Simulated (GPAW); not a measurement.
BaO2, 3 atoms in the cell. The structure is tetragonal, space group I4/mmm (No. 139). Conventional cell: a = 3.802 Å, b = 3.802 Å, c = 6.779 Å, α = 90.00°, β = 90.00°, γ = 90.00°. Ba (site symmetry 4/mmm) has 10 O at 2.65 to 2.79 Å as nearest neighbours. Around O (site symmetry 4mm) lie 1 O at 1.48 Å. 

| Quantity | Value |
| --- | --- |
| Program | GPAW 26.7.0 |
| Task | band structure |
| Functional | PBEsol |
| Potentials or basis | PAW data sets generated in the run's folder for this functional |
| Cutoff | 800 eV |
| Basis | pw |
| k mesh | 7 × 7 × 7 |
| Occupations | fermi-dirac, width 0.05 eV |
| Spin | no spin polarisation |
| Maxiter | 150 |
| Band path | GXYSGZS1NPY1Z,XP |
| Band points | 60 |

Potentials or basis: PAW data sets generated in the run's folder for this functional, pw.

Command:

```bash
$ gpaw-setup -f PBEsol Ba O
$ OMP_NUM_THREADS=1 python run.py
```

Hardware: 1 thread of AMD EPYC 9R45 96-Core Processor (Zen 5), with other jobs on the host.

Question: Estimate the wall time of this run.

Answer: It took 41 s on 1 thread of AMD EPYC 9R45 96-Core Processor (Zen 5) (shared host), peak memory 0.36 GiB. Counts: scf iterations 15, plane waves 2536, bands 21, k points 40.
